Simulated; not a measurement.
LaAs:

```xyz
2
Lattice="3.9012 0.0000 0.0000 0.0000 3.9012 0.0000 0.0000 0.0000 3.3887" Properties=species:S:1:pos:R:3 pbc="T T T"
La    0.0000    0.0000    0.0000
As    1.9506    1.9506    1.6944
```

The cell comes from a database or a generator and needn't be the stable form of this composition.

- Program: an electronic-structure code
- Task: single point
- Functional: PBE
- Potentials or basis: built-in PAW
- Cutoff: 420 eV (not typed: the program's choice for these potentials)
- k mesh: 7 × 7 × 8
- Occupations: fermi-dirac, width 0.05 eV
- Spin: no spin polarisation

On this cell: pressure 0.0 GPa; largest force under 0.003 eV/Å; band gap on the k mesh none (metal or under the smearing width).

The same run follows on a disturbed copy (atoms moved at random, drawn with an rms of 0.05 Å):

```
CELL_PARAMETERS angstrom
3.90118 0.00000 0.00000
0.00000 3.90118 0.00000
0.00000 0.00000 3.38872
ATOMIC_POSITIONS crystal
La 0.98378 0.00388 0.99164
As 0.49290 0.49305 0.50298
```

Problem. What changes?

Solution. The energy (extrapolated to zero smearing) moves by +2.3 meV/atom; pressure 0.1 GPa; largest force 0.159 eV/Å; band gap on the k mesh none (metal or under the smearing width).

Forces on the atoms (eV/Å):
```
La   0.102 -0.121  0.008
As  -0.102  0.121 -0.008
```

Stress tensor (GPa, compression positive):
```
-0.66 -0.09  0.01
-0.09 -0.67 -0.01
 0.01 -0.01  1.65
```

Of two timed runs behind this (PBE single point; inputs of 2 atoms), the shorter took 1.8 s of wall time and the longer 8.1 s, on 2 threads of Arm Neoverse V2. Launch command: `dft run input.yaml --threads 2 --pin off --max-ram 5120MiB --backend cpu --events-out ev --progress --plain --runs-dir out`. The hosts were shared, so the times are rough. The program was a development build.
